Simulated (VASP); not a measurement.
# MoSe2 in VASP: settings compared

The runs below take MoSe2 through phonons, with LDA, r2SCAN+rVV10.

Everything below comes from runs of VASP 6.6.1. Logs are shortened: lines on timing, memory, paths and dates and some standing lists are left out, and cuts for length are marked.

### Step 1. The structure

The cell holds a slab with vacuum, 3 atoms: a = 3.248 Å, b = 3.248 Å, c = 21.225 Å, α = 90.00°, β = 90.00°, γ = 120.00°.

### Step 2. Phonons, LDA

The input, POSCAR:

```
MoSe2
1.0
    3.2475288353      0.0000000000      0.0000000000
   -1.6237644177      2.8124424732      0.0000000000
    0.0000000000      0.0000000000     21.2250000000
  Se              Mo
     2     1
Direct
     0.3333333300000021    0.6666666699999979    0.4218350982898116
     0.3333333300000021    0.6666666699999979    0.5781649017101884
     0.6666666699999979    0.3333333300000021    0.5000000000000000
```

The input, INCAR.step1:

```
SYSTEM = MoSe2
PREC = Accurate ; ENCUT = 600
EDIFF = 1E-8 ; ISMEAR = 0
SIGMA = 0.03 ; LREAL = .FALSE.
LASPH = .TRUE. ; NELM = 80
ALGO = Fast ; ISIF = 2
LWAVE = .FALSE. ; LCHARG = .FALSE.
LATTICE_CONSTRAINTS = .TRUE. .TRUE. .FALSE. ; KPAR = 4
IBRION = 2 ; NSW = 40
EDIFFG = -0.002
```

The input, INCAR.step2:

```
SYSTEM = MoSe2
PREC = Accurate ; ENCUT = 600
EDIFF = 1E-8 ; ISMEAR = 0
SIGMA = 0.03 ; LREAL = .FALSE.
LASPH = .TRUE. ; NELM = 80
ALGO = Fast ; ISIF = 2
LWAVE = .FALSE. ; LCHARG = .FALSE.
LATTICE_CONSTRAINTS = .TRUE. .TRUE. .FALSE. ; KPAR = 4
IBRION = 6 ; NFREE = 2
POTIM = 0.015 ; NSW = 1
```

The input, KPOINTS:

```
Automatic mesh
0
G
  12 12 1
  0 0 0
```

Potentials or basis: VASP PAW LDA potentials, release 64 (Se, Mo_sv).

Command:

```sh
$ cat potpaw_LDA.64/Se/POTCAR potpaw_LDA.64/Mo_sv/POTCAR > POTCAR
$ cp INCAR.step1 INCAR
$ mpirun -np 4 vasp_std > vasp.out
$ cp CONTCAR POSCAR
$ cp INCAR.step2 INCAR
$ mpirun -np 4 vasp_std > vasp.out
```

OUTCAR:

```text
SYSTEM = MoSe2
   PREC = Accurate
   ENCUT = 600
   EDIFF = 1E-8
   ISMEAR = 0
   LREAL = .FALSE.
   LASPH = .TRUE.
   NELM = 80
   ISIF = 2
   IBRION = 6
   NFREE = 2
   POTIM = 0.015
   NSW = 1

 ion  position               nearest neighbor table
   1  0.333  0.667  0.422-   3 2.50   3 2.50   3 2.50
   2  0.333  0.667  0.578-   3 2.50   3 2.50   3 2.50
   3  0.667  0.333  0.500-   1 2.50   2 2.50   1 2.50   2 2.50   1 2.50   2 2.50

  LATTYP: Found a hexagonal cell.
 ALAT       =     3.2475288353
 C/A-ratio  =     6.5357387344

  Lattice vectors:

 A1 = (   3.2475288353,   0.0000000000,   0.0000000000)
 A2 = (  -1.6237644177,   2.8124424732,   0.0000000000)
 A3 = (   0.0000000000,   0.0000000000,  21.2250000000)

Analysis of symmetry for initial positions (statically):
=====================================================================
 Subroutine PRICEL returns:
 Original cell was already a primitive cell.

 Routine SETGRP: Setting up the symmetry group for a
 hexagonal supercell.

 Subroutine GETGRP returns: Found 12 space group operations
 (whereof 12 operations were pure point group operations)
 out of a pool of 24 trial point group operations.

The static configuration has the point symmetry D_3h.

Analysis of symmetry for dynamics (positions and initial velocities):
=====================================================================
 Subroutine PRICEL returns:
 Original cell was already a primitive cell.

 Routine SETGRP: Setting up the symmetry group for a
 hexagonal supercell.

 Subroutine GETGRP returns: Found 12 space group operations
 (whereof 12 operations were pure point group operations)
 out of a pool of 24 trial point group operations.

The dynamic configuration has the point symmetry D_3h.

 Subroutine INISYM returns: Found 12 space group operations
 (whereof 12 operations are pure point group operations),
 and found     1 'primitive' translations

----------------------------------------------------------------------------------------

                                     Primitive cell

  volume of cell :     193.8583

  direct lattice vectors                    reciprocal lattice vectors
     3.247528835  0.000000000  0.000000000     0.307926442  0.177781414  0.000000000
    -1.623764418  2.812442473  0.000000000     0.000000000  0.355562828  0.000000000
     0.000000000  0.000000000 21.225000000     0.000000000  0.000000000  0.047114252

  length of vectors
     3.247528835  3.247528837 21.225000000     0.355562828  0.355562828  0.047114252

  position of ions in fractional coordinates (direct lattice)
     0.333333330  0.666666670  0.421835098
     0.333333330  0.666666670  0.578164902
     0.666666670  0.333333330  0.500000000

  ion indices of the primitive-cell ions
   primitive index   ion index
                 1           1
                 2           2
                 3           3

----------------------------------------------------------------------------------------

 KPOINTS: Automatic mesh

Automatic generation of k-mesh.
 Grid dimensions read from file:
 generate k-points for:   12   12    1

 Generating k-lattice:

  Cartesian coordinates                     Fractional coordinates (reciprocal lattice)
     0.025660537  0.014815118  0.000000000     0.083333333  0.000000000  0.000000000
     0.000000000  0.029630236  0.000000000     0.000000000  0.083333333  0.000000000
     0.000000000  0.000000000  0.047114252     0.000000000  0.000000000  1.000000000

  Length of vectors
[... 32 lines left out ...]
   number of dos      NEDOS =    301   number of ions     NIONS =      3
   total plane-waves  NPLWV = 141120
   dimension x,y,z NGX =    28 NGY =   28 NGZ =  180
   dimension x,y,z NGXF=    56 NGYF=   56 NGZF=  360
   ions per type =               2   1
   NGX,Y,Z   is equivalent  to a cutoff of  14.33, 14.33, 14.10 a.u.
   NGXF,Y,Z  is equivalent  to a cutoff of  28.67, 28.67, 28.20 a.u.
 SYSTEM =  MoSe2
   PREC   = accura    normal or accurate (medium, high low for compatibility)
   ISTART =      0    job   : 0-new  1-cont  2-samecut
   ICHARG =      2    charge: 1-file 2-atom 10-const
   ISPIN  =      1    spin polarized calculation?
   LNONCOLLINEAR =      F non collinear calculations
   LSORBIT =      F    spin-orbit coupling
   LASPH  =      T    aspherical Exc in radial PAW
   ENCUT  =  600.0 eV  44.10 Ry    6.64 a.u.   6.49  6.49 42.39*2*pi/ulx,y,z
   NELM   =     80;   NELMIN=  2; NELMDL=  0     # of ELM steps
   EDIFF  = 0.1E-07   stopping-criterion for ELM
   LREAL  =      F    real-space projection
   EDIFFG = 0.1E-06   stopping-criterion for IOM
   NSW    =     73    number of steps for IOM
   IBRION =      6    ionic relax: 0-MD 1-quasi-New 2-CG
   NFREE  =      2    steps in history (QN), initial steepest desc. (CG)
   ISIF   =      2    stress and relaxation
   ISYM   =      2    0-nonsym 1-usesym 2-fastsym
   POTIM  = 0.0150    time-step for ionic-motion
   TEBEG  =    0.0;   TEEND  =   0.0 temperature during run
   PSTRESS=    0.0 pullay stress
   NELECT =      26.0000    total number of electrons
   NUPDOWN=      -1.0000    fix difference up-down
   EMIN   =  10.00;   EMAX   =-10.00  energy-range for DOS
   EFERMI =   0.00;   METHOD = LEGACY
   ISMEAR =     0;   SIGMA  =   0.03  broadening in eV -4-tet -1-fermi 0-gaus
   EFERMI_NEDOS =   21; number of points for ismear=-14 and -15
   IALGO  =     68    algorithm
   IMIX   =      4    mixing-type and parameters
     AMIX     =   0.40;   BMIX     =  1.00
     AMIX_MAG =   1.60;   BMIX_MAG =  1.00
  volume/ion in A,a.u.               =      64.62       436.07
  Fermi-wavevector in a.u.,A,eV,Ry     =   0.837988  1.583568  9.554337  0.702224
  Thomas-Fermi vector in A             =   1.951969
   LORBIT       =      0    0 simple, 1 ext, 2 COOP (PROOUT), +10 PAW based schemes
   GGA     = CA    functional components
   LHFCALC =     F    Hartree Fock is set to
   AEXX    =    0.0000 exact exchange contribution
   IVDW    =     0    specifies the selected vdW correction
   LEPSILON=     F    determine dielectric tensor
   LRPA    =     F    only Hartree local field effects (RPA)
 finite differences with symmetry
 non-spin polarized calculation
 RMM-DIIS sequential band-by-band and
 Gauss-broadening in eV      SIGMA  =   0.03
  energy-cutoff  :      600.00
  volume of cell :      193.86
 maximum number of plane-waves:      6541
 NGX is ok and might be reduce to    28
   NGX = 13   NGY = 13   NGZ = 85

--------------------------------------- Ionic step        1  -------------------------------------------

 number of electron      26.0000001 magnetization

 Free energy of the ion-electron system (eV)
  ---------------------------------------------------
  ext. energy  EPLUGINS =         0.00000000
  ---------------------------------------------------
  free energy    TOTEN  =       -22.51193230 eV

  energy without entropy =      -22.51193230  energy(sigma->0) =      -22.51193230

------------------------ aborting loop because EDIFF is reached ----------------------------------------

  FORCE on cell =-STRESS in cart. coord.  units (eV):
  Direction    XX          YY          ZZ          XY          YZ          ZX
  --------------------------------------------------------------------------------------
  -------------------------------------------------------------------------------------
  Total        0.0009730      0.0009730     -0.0112982     -0.0000000      0.0000000     -0.0000000
  in kB        0.0080417      0.0080417     -0.0933761     -0.0000000      0.0000000     -0.0000000
  external PRESSURE =      -0.0257642 kB  Pullay stress =       0.0000000 kB
[... 283 lines left out ...]
--------------------------------------- Ionic step        9  -------------------------------------------

 number of electron      26.0000000 magnetization

 Free energy of the ion-electron system (eV)
  ---------------------------------------------------
  ext. energy  EPLUGINS =         0.00000000
  ---------------------------------------------------
  free energy    TOTEN  =       -22.50872621 eV

  energy without entropy =      -22.50872621  energy(sigma->0) =      -22.50872621

 E-fermi :  -1.8245     XC(G=0):  -3.8654

 val. band max:       -1.9550427794   @ k =   0.3333   0.3333   0.0000
 cond. band min:      -0.3267105124   @ k =   0.1667   0.1667   0.0000
 fundamental gap:      1.6283322671
 Fermi energy:        -1.8244640193

 k-point     1 :       0.0000    0.0000    0.0000
  band No.  band energies     occupation
      1     -62.3464      2.00000
      2     -36.7428      2.00000
      3     -36.4974      2.00000
      4     -36.4974      2.00000
      5     -16.3851      2.00000
      6     -15.3136      2.00000
[... 399 lines left out ...]
  FREE ENERGIE OF THE ION-ELECTRON SYSTEM (eV)
  ---------------------------------------------------
  free  energy   TOTEN  =       -22.5087262140 eV

  energy  without entropy=      -22.5087262140  energy(sigma->0) =      -22.50872621

 INTERNAL STRAIN TENSORS FROM DISPLACED ATOMS
 ============================================

 INTERNAL STRAIN TENSOR FOR ION    1 for displacements in x,y,z  (eV/Angst):
          X           Y           Z          XY          YZ          ZX
  --------------------------------------------------------------------------------
  x     0.00000    -0.00000    -0.00000    -3.66657    -0.00000    13.97145
  y    -3.66657     3.66657     0.00000    -0.00000    13.97145    -0.00000
  z    10.52869    10.52869    28.91343    -0.00000     0.00000     0.00000

 INTERNAL STRAIN TENSOR FOR ION    3 for displacements in x,y,z  (eV/Angst):
          X           Y           Z          XY          YZ          ZX
  --------------------------------------------------------------------------------
  x    -0.00000     0.00000    -0.00000     7.32445     0.00000     0.00000
  y     7.32445    -7.32445     0.00000     0.00000     0.00000     0.00000
  z     0.00000     0.00000     0.00000     0.00000     0.00000     0.00000

 Eigenvectors and eigenvalues of the dynamical matrix
 ----------------------------------------------------

   1 f  =   10.801076 THz    67.865165 2PiTHz  360.285129 cm-1    44.669643 meV
             X         Y         Z           dx          dy          dz
     -0.000000  1.874962  8.953450     0.000000    0.000000    0.434665
     -0.000000  1.874962 12.271550    -0.000000    0.000000    0.434665
      1.623764  0.937481 10.612500     0.000000   -0.000000   -0.788753
[... 43 lines left out ...]
   9 f/i=    0.000634 THz     0.003982 2PiTHz    0.021139 cm-1     0.002621 meV
             X         Y         Z           dx          dy          dz
     -0.000000  1.874962  8.953450    -0.000000   -0.000000   -0.557733
     -0.000000  1.874962 12.271550    -0.000000   -0.000000   -0.557733
      1.623764  0.937481 10.612500    -0.000000   -0.000000   -0.614710

 ELASTIC MODULI CONTR FROM IONIC RELAXATION (kBar)
 Direction    XX          YY          ZZ          XY          YZ          ZX
 --------------------------------------------------------------------------------
 XX        -128.9524    -81.3751   -288.7960      0.0000     -0.0000     -0.0000
 YY         -81.3751   -128.9524   -288.7960      0.0000     -0.0000     -0.0000
 ZZ        -288.7960   -288.7960   -793.0786      0.0000     -0.0000     -0.0000
 XY           0.0000      0.0000      0.0000    -23.7886      0.0000      0.0000
 YZ          -0.0000     -0.0000     -0.0000      0.0000   -382.9656      0.0000
 ZX          -0.0000     -0.0000     -0.0000      0.0000      0.0000   -382.9656
 --------------------------------------------------------------------------------
```

Wall time 40 min (4 MPI ranks of Intel Xeon Platinum 8175M at 2.50GHz (Skylake/Cascade Lake), shared host); peak memory 0.64 GiB.

What came out:

```yaml
Highest_phonon_frequency_at_Γ_LO-TO_splitting_left_out: 360 cm⁻¹
```

Phonon frequencies in cm⁻¹ (negative: imaginary):
| q point | frequencies |
| --- | --- |
| (0.000, 0.000, 0.000) | 0 0 0 170 170 245 292 292 360 |

### Step 3. Phonons, r2SCAN+rVV10

This run uses another cell than the first one, of 67.04 Å³/atom, 1.037 times its volume.

The input, POSCAR:

```
MoSe2
1.0
    3.3077134323      0.0000000000      0.0000000000
   -1.6538567162      2.8645638633      0.0000000000
    0.0000000000      0.0000000000     21.2250000000
  Se              Mo
     2     1
Direct
     0.3333333300000021    0.6666666699999979    0.4218209995252921
     0.3333333300000021    0.6666666699999979    0.5781790004747080
     0.6666666699999979    0.3333333300000021    0.5000000000000000
```

The input, INCAR.step1:

```
SYSTEM = MoSe2
PREC = Accurate ; ENCUT = 600
EDIFF = 1E-8 ; ISMEAR = 0
SIGMA = 0.03 ; LREAL = .FALSE.
LASPH = .TRUE. ; NELM = 120
ALGO = Normal ; ISIF = 2
LWAVE = .FALSE. ; LCHARG = .FALSE.
METAGGA = R2SCAN ; LMIXTAU = .TRUE.
LUSE_VDW = .TRUE. ; IVDW_NL = 2
BPARAM = 11.95 ; CPARAM = 0.0093
LATTICE_CONSTRAINTS = .TRUE. .TRUE. .FALSE. ; KPAR = 2
IBRION = 2 ; NSW = 40
EDIFFG = -0.002
```

The input, INCAR.step2:

```
SYSTEM = MoSe2
PREC = Accurate ; ENCUT = 600
EDIFF = 1E-8 ; ISMEAR = 0
SIGMA = 0.03 ; LREAL = .FALSE.
LASPH = .TRUE. ; NELM = 120
ALGO = Normal ; ISIF = 2
LWAVE = .FALSE. ; LCHARG = .FALSE.
METAGGA = R2SCAN ; LMIXTAU = .TRUE.
LUSE_VDW = .TRUE. ; IVDW_NL = 2
BPARAM = 11.95 ; CPARAM = 0.0093
LATTICE_CONSTRAINTS = .TRUE. .TRUE. .FALSE. ; KPAR = 2
IBRION = 6 ; NFREE = 2
POTIM = 0.015 ; NSW = 1
```

KPOINTS is that of step 2.

Potentials or basis: VASP PAW PBE potentials, release 64 (Se, Mo_sv).

Command:

```sh
$ cat potpaw_PBE.64/Se/POTCAR potpaw_PBE.64/Mo_sv/POTCAR > POTCAR
$ cp INCAR.step1 INCAR
$ mpirun -np 2 vasp_std > vasp.out
$ cp CONTCAR POSCAR
$ cp INCAR.step2 INCAR
$ mpirun -np 2 vasp_std > vasp.out
```

OUTCAR:

```text
SYSTEM = MoSe2
   PREC = Accurate
   ENCUT = 600
   EDIFF = 1E-8
   ISMEAR = 0
   LREAL = .FALSE.
   LASPH = .TRUE.
   NELM = 120
   ISIF = 2
   METAGGA = R2SCAN
   IVDW_NL = 2
   BPARAM = 11.95
   IBRION = 6
   NFREE = 2
   POTIM = 0.015
   NSW = 1

 ion  position               nearest neighbor table
   1  0.333  0.667  0.422-   3 2.53   3 2.53   3 2.53
   2  0.333  0.667  0.578-   3 2.53   3 2.53   3 2.53
   3  0.667  0.333  0.500-   1 2.53   2 2.53   1 2.53   2 2.53   1 2.53   2 2.53

  LATTYP: Found a hexagonal cell.
 ALAT       =     3.3077134323
 C/A-ratio  =     6.4168194840

  Lattice vectors:

 A1 = (   3.3077134323,   0.0000000000,   0.0000000000)
 A2 = (  -1.6538567162,   2.8645638633,   0.0000000000)
 A3 = (   0.0000000000,   0.0000000000,  21.2250000000)

Analysis of symmetry for initial positions (statically):
=====================================================================
 Subroutine PRICEL returns:
[... 489 lines left out ...]
      2     -38.3235      2.00000
      3     -38.1527      2.00000
      4     -38.1527      2.00000
      5     -16.9666      2.00000
      6     -15.8651      2.00000
[... 399 lines left out ...]
  FREE ENERGIE OF THE ION-ELECTRON SYSTEM (eV)
  ---------------------------------------------------
  free  energy   TOTEN  =       -56.2135221764 eV

  energy  without entropy=      -56.2135221764  energy(sigma->0) =      -56.21352218

 INTERNAL STRAIN TENSORS FROM DISPLACED ATOMS
 ============================================

 INTERNAL STRAIN TENSOR FOR ION    1 for displacements in x,y,z  (eV/Angst):
          X           Y           Z          XY          YZ          ZX
  --------------------------------------------------------------------------------
  x     0.00000    -0.00000     0.00000    -3.13795    -0.00000    13.59219
  y    -3.13795     3.13795     0.00000    -0.00000    13.59218    -0.00000
  z     9.75471     9.75471    28.72545    -0.00000     0.00000     0.00000

 INTERNAL STRAIN TENSOR FOR ION    3 for displacements in x,y,z  (eV/Angst):
          X           Y           Z          XY          YZ          ZX
  --------------------------------------------------------------------------------
  x    -0.00000     0.00000     0.00000     6.28820     0.00000     0.00000
  y     6.28820    -6.28820     0.00000     0.00000     0.00000     0.00000
  z     0.00000     0.00000     0.00000     0.00000     0.00000     0.00000

 Eigenvectors and eigenvalues of the dynamical matrix
 ----------------------------------------------------

   1 f  =   10.672484 THz    67.057192 2PiTHz  355.995731 cm-1    44.137825 meV
             X         Y         Z           dx          dy          dz
     -0.000000  1.909709  8.953357    -0.000000    0.000000   -0.434755
     -0.000000  1.909709 12.271643     0.000000   -0.000000   -0.434755
      1.653857  0.954855 10.612500     0.000000    0.000000    0.788655
[... 43 lines left out ...]
   9 f/i=    0.001083 THz     0.006804 2PiTHz    0.036119 cm-1     0.004478 meV
             X         Y         Z           dx          dy          dz
     -0.000000  1.909709  8.953357     0.000000    0.000000    0.557663
     -0.000000  1.909709 12.271643    -0.000000    0.000000    0.557663
      1.653857  0.954855 10.612500    -0.000000    0.000000    0.614836

 ELASTIC MODULI CONTR FROM IONIC RELAXATION (kBar)
 Direction    XX          YY          ZZ          XY          YZ          ZX
 --------------------------------------------------------------------------------
 XX        -104.7296    -69.8929   -257.1120      0.0000      0.0000      0.0000
 YY         -69.8929   -104.7296   -257.1120      0.0000      0.0000      0.0000
 ZZ        -257.1120   -257.1120   -757.1374      0.0000      0.0000      0.0000
 XY           0.0000      0.0000      0.0000    -17.4184     -0.0000      0.0000
 YZ           0.0000      0.0000      0.0000     -0.0000   -358.9996      0.0000
 ZX           0.0000      0.0000      0.0000      0.0000      0.0000   -359.0001
 --------------------------------------------------------------------------------
```

OUTCAR.step1:

```text
SYSTEM = MoSe2
   PREC = Accurate
   ENCUT = 600
   EDIFF = 1E-8
   ISMEAR = 0
   LREAL = .FALSE.
   LASPH = .TRUE.
   NELM = 120
[... 655 lines left out ...]
     -0.00000      1.90971     12.27164         0.000000      0.000000     -0.000746
      1.65386      0.95485     10.61250        -0.000000     -0.000000      0.000000
 -----------------------------------------------------------------------------------
    total drift:                               -0.000019      0.000011      0.000000

  FREE ENERGIE OF THE ION-ELECTRON SYSTEM (eV)
  ---------------------------------------------------
  free  energy   TOTEN  =       -56.2166518748 eV

  energy  without entropy=      -56.2166518748  energy(sigma->0) =      -56.21665187

 reached required accuracy - stopping structural energy minimisation
```

OSZICAR.step1:

```text
N       E                     dE             d eps       ncg     rms          rms(c)
DAV:   1     0.127320643197E+03    0.12732E+03   -0.14279E+04   894   0.135E+03
DAV:   2    -0.524630338252E+02   -0.17978E+03   -0.17782E+03   879   0.258E+02
DAV:   3    -0.648247027226E+02   -0.12362E+02   -0.11968E+02   864   0.631E+01
[... 119 lines left out ...]
DAV:   1    -0.562166505481E+02   -0.17458E-06   -0.80101E-05   646   0.455E-02    0.593E-03
DAV:   2    -0.562166455177E+02    0.50304E-05   -0.53051E-06   646   0.161E-02    0.310E-03
DAV:   3    -0.562166505766E+02   -0.50589E-05   -0.31748E-06   646   0.134E-02    0.134E-03
DAV:   4    -0.562166518825E+02   -0.13059E-05   -0.16386E-06   646   0.130E-02    0.586E-04
DAV:   5    -0.562166518748E+02    0.76789E-08   -0.95637E-08   800   0.362E-03
   2 F= -.56216652E+02 E0= -.56216652E+02  d E =-.151097E-05
```

Run time: 2.4 h. Hardware: 2 MPI ranks of Intel Xeon 6975P-C (Granite Rapids), shared host; peak memory 1.2 GiB.

Results:

| Item | Value |
| --- | --- |
| Highest phonon frequency at Γ, LO-TO splitting left out | 356 cm⁻¹ |

Phonon frequencies in cm⁻¹ (negative: imaginary):
```tsv
q point	frequencies
(0.000, 0.000, 0.000)	0 0 0 168 168 245 287 287 356
```

Caveat: the PAW data sets were made with another functional, which shifts forces and pressure a little.
